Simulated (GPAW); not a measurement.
# CdS (Greenockite) (P6_3mc) in GPAW: settings compared, part 2 of 2

GPAW 26.7.0.

## Step 4: Relaxation of cell and atoms, BP86

Input file run.py:

```python
from ase.filters import FrechetCellFilter
from ase.io import read, write
from ase.optimize import BFGS
from gpaw import GPAW, PW, setup_paths

setup_paths.insert(0, '.')

atoms = read('CdS.xyz')

calc = GPAW(mode=PW(600),
            xc='GGA_X_B88+GGA_C_P86',
            kpts={'size': (5, 5, 3), 'gamma': True},
            occupations={'name': 'fermi-dirac', 'width': 0.05},
            nbands=31,
            convergence={'density': 1e-06, 'energy': 1e-06, 'eigenstates': 1e-10},
            maxiter=150,
            txt='gpaw.txt')
atoms.calc = calc
opt = BFGS(FrechetCellFilter(atoms), trajectory='relax.traj', logfile='-')
done = opt.run(fmax=0.02, steps=40)
calc.write('gs.gpw')
write('result.traj', atoms)
print('Converged:', done)
print('Cell:', atoms.cell.cellpar().round(4))
print('Volume:', round(atoms.get_volume(), 4))
print(atoms.get_scaled_positions().round(5))
```

Input file CdS.xyz:

```xyz
4
Lattice="4.1500000000 0.0000000000 0.0000000000 -2.0750000000 3.5940054257 0.0000000000 0.0000000000 0.0000000000 6.7370000000" Properties=species:S:1:pos:R:3 pbc="T T T"
Cd     2.0750000002      1.1980018084      3.3685000000
Cd    -0.0000000002      2.3960036173      0.0000000000
S      2.0750000002      1.1980018084      5.8948750000
S     -0.0000000002      2.3960036173      2.5263750000
```

Launch:

```sh
gpaw-setup -f GGA_X_B88+GGA_C_P86 Cd S
OMP_NUM_THREADS=1 python run.py
```

The run converged. Its results:

- Free energy: -12.2210 eV
- Relaxed volume: 26.02 Å³/atom
- Relaxed cell: a = 4.195 Å, b = 4.195 Å, c = 6.829 Å, α = 90.00°, β = 90.00°, γ = 120.00°
- Space group after relaxing (to 0.05 Å): P6_3mc (No. 186)
- Energy gained by relaxing: 5.9 meV/atom
- Ionic steps: 6
- Pressure after relaxing: 0.0 GPa
- Largest force after relaxing: 0.009 eV/Å
- Band gap on the k mesh: 1.01 eV, direct

Forces in eV/Å, atoms in the order of the input:
```
Cd   0.000  0.000  0.009
Cd   0.000  0.000  0.009
S    0.000  0.000 -0.009
S    0.000  0.000 -0.009
```

The path:
```tsv
step	energy change (eV)	largest force (eV/Å)	pressure (GPa)	volume (Å³)
1	0.0000	0.0626	2.02	100.48
2	-0.0044	0.0503	1.81	100.82
3	-0.0231	0.0285	0.17	103.71
4	-0.0233	0.0281	0.06	103.92
5	-0.0234	0.0223	0.00	104.03
6	-0.0235	0.0094	-0.04	104.09
```

Final structure:
```
CELL_PARAMETERS angstrom
4.19539 0.00000 0.00000
-2.09770 3.63332 0.00000
0.00000 0.00000 6.82891
ATOMIC_POSITIONS crystal
Cd 0.66667 0.33333 0.49916
Cd 0.33333 0.66667 0.99916
S 0.66667 0.33333 0.87584
S 0.33333 0.66667 0.37584
```

Levels at points of the mesh, in eV from the valence-band top:
```
           k point  band 16  band 17  band 18  band 19  band 20  band 21
(0.00, 0.00, 0.00)    -0.04     0.00     0.00     1.01     2.65     6.39
```

Caveat: the real-space grid changes only in steps as the cell moves. Zero-point motion and thermal expansion aren't in these numbers.

## Step 5: Relaxation of cell and atoms, PBEint, target pressure 1 GPa, at which the enthalpy is minimised

Edit run.py of step 4 so:

```diff
@@ -2,3 +2,4 @@
 from ase.io import read, write
-from ase.optimize import BFGS
+from ase.optimize import FIRE
+from ase.units import GPa
 from gpaw import GPAW, PW, setup_paths
@@ -7,6 +8,6 @@
 
-atoms = read('CdS.xyz')
+atoms = read('CdS.cif')
 
 calc = GPAW(mode=PW(600),
-            xc='GGA_X_B88+GGA_C_P86',
+            xc='GGA_X_PBEINT+GGA_C_PBEINT',
             kpts={'size': (5, 5, 3), 'gamma': True},
@@ -18,4 +19,4 @@
 atoms.calc = calc
-opt = BFGS(FrechetCellFilter(atoms), trajectory='relax.traj', logfile='-')
-done = opt.run(fmax=0.02, steps=40)
+opt = FIRE(FrechetCellFilter(atoms, scalar_pressure=1 * GPa), trajectory='relax.traj', logfile='-')
+done = opt.run(fmax=0.02, steps=60)
 calc.write('gs.gpw')
```

Input file CdS.cif:

```cif
data_CdS
_cell_length_a 4.15000000
_cell_length_b 4.15000000
_cell_length_c 6.73700000
_cell_angle_alpha 90.00000000
_cell_angle_beta 90.00000000
_cell_angle_gamma 120.00000000
_space_group_name_H-M_alt 'P1'
_space_group_name_Hall 'P 1'
_space_group_IT_number 1
loop_
_space_group_symop_operation_xyz
'x,y,z'
loop_
_atom_site_label
_atom_site_type_symbol
_atom_site_symmetry_multiplicity
_atom_site_Wyckoff_symbol
_atom_site_fract_x
_atom_site_fract_y
_atom_site_fract_z
_atom_site_occupancy
Cd1 Cd 1 a 0.6666666667 0.3333333333 0.5000000000 1
Cd2 Cd 1 a 0.3333333333 0.6666666667 0.0000000000 1
S1 S 1 a 0.6666666667 0.3333333333 0.8750000000 1
S2 S 1 a 0.3333333333 0.6666666667 0.3750000000 1
```

Launch:

```sh
gpaw-setup -f GGA_X_PBEINT+GGA_C_PBEINT Cd S
OMP_NUM_THREADS=1 python run.py
```

The run converged. Its results:

| Quantity | Value |
| --- | --- |
| Free energy | -13.3739 eV |
| Relaxed volume | 24.63 Å³/atom |
| Relaxed cell | a = 4.120 Å, b = 4.120 Å, c = 6.700 Å, α = 90.00°, β = 90.00°, γ = 120.00° |
| Space group after relaxing (to 0.05 Å) | P6_3mc (No. 186) |
| Energy change on relaxing (the enthalpy is what falls) | +1.4 meV/atom |
| Ionic steps | 14 |
| Pressure after relaxing | 1.1 GPa |
| Largest force after relaxing | 0.007 eV/Å |
| Band gap on the k mesh | 1.18 eV, direct |

Forces in eV/Å, atoms in the order of the input:
```
Cd   0.000  0.000  0.007
Cd   0.000  0.000  0.007
S    0.000  0.000 -0.007
S    0.000  0.000 -0.007
```

Stress tensor (GPa, compression positive):
```
1.13 0.00 0.00
0.00 1.13 0.00
0.00 0.00 1.05
```

The path:
```
step  energy change (eV)  largest force (eV/Å)  pressure (GPa)  volume (Å³)
   1              0.0000                0.0638           -0.11       100.48
   2             -0.0002                0.0563           -0.03       100.35
   3             -0.0004                0.0422            0.12       100.10
   4             -0.0001                0.0232            0.33        99.75
   5              0.0012                0.0018            0.59        99.31
   6              0.0037                0.0181            0.89        98.83
   7              0.0070                0.0289            1.20        98.36
   8              0.0069                0.0281            1.19        98.36
   9              0.0068                0.0262            1.19        98.37
  10              0.0067                0.0236            1.17        98.39
  11              0.0065                0.0202            1.16        98.41
  12              0.0063                0.0163            1.14        98.44
  13              0.0060                0.0117            1.12        98.47
  14              0.0057                0.0069            1.10        98.50
```

Final structure:
```
CELL_PARAMETERS angstrom
4.12022 0.00000 0.00000
-2.06011 3.56822 0.00000
0.00000 0.00000 6.69997
ATOMIC_POSITIONS crystal
Cd 0.66667 0.33333 0.49910
Cd 0.33333 0.66667 0.99911
S 0.66667 0.33333 0.87589
S 0.33333 0.66667 0.37589
```

Levels at points of the mesh, in eV from the valence-band top:
| k point | band 16 | band 17 | band 18 | band 19 | band 20 | band 21 |
| --- | --- | --- | --- | --- | --- | --- |
| (0.00, 0.00, 0.00) | -0.05 | 0.00 | 0.00 | 1.18 | 2.74 | 6.37 |

Caveat: the real-space grid changes only in steps as the cell moves.

## Step 6: Summary

| level | cell | optimizer | fmax | max steps | eigensolver | target pressure | gap on the mesh (eV) | pressure (GPa) | relaxed volume (Å³/atom) | largest force (eV/Å) |
| --- | --- | --- | --- | --- | --- | --- | --- | --- | --- | --- |
| PW91 | relaxed | FIRE | 0.02 eV/Å | 40 | - | - | 1.07 | -0.1 | 25.88 | 0.01 |
| BLYP+D3(BJ) | relaxed | LBFGS | 0.05 eV/Å | 40 | davidson | - | 1.11 | 0.1 | 25.16 | 0.01 |
| BP86 | relaxed | BFGS | 0.02 eV/Å | 40 | - | - | 1.01 | 0.0 | 26.02 | 0.01 |
| PBEint | relaxed to 1 GPa | FIRE | 0.02 eV/Å | 60 | - | 1 GPa | 1.18 | 1.1 | - | 0.01 |

Alike in all rows: task relaxation of cell and atoms; potentials or basis PAW data sets generated in the run's folder for this functional, pw; no spin polarisation; k mesh 5 × 5 × 3; cutoff (eV) 600; smearing fermi-dirac 0.05 eV.

Caveats: the real-space grid changes only in steps as the cell moves.

Total energies depend on the potentials used, so only differences within one code and one set of settings carry meaning.
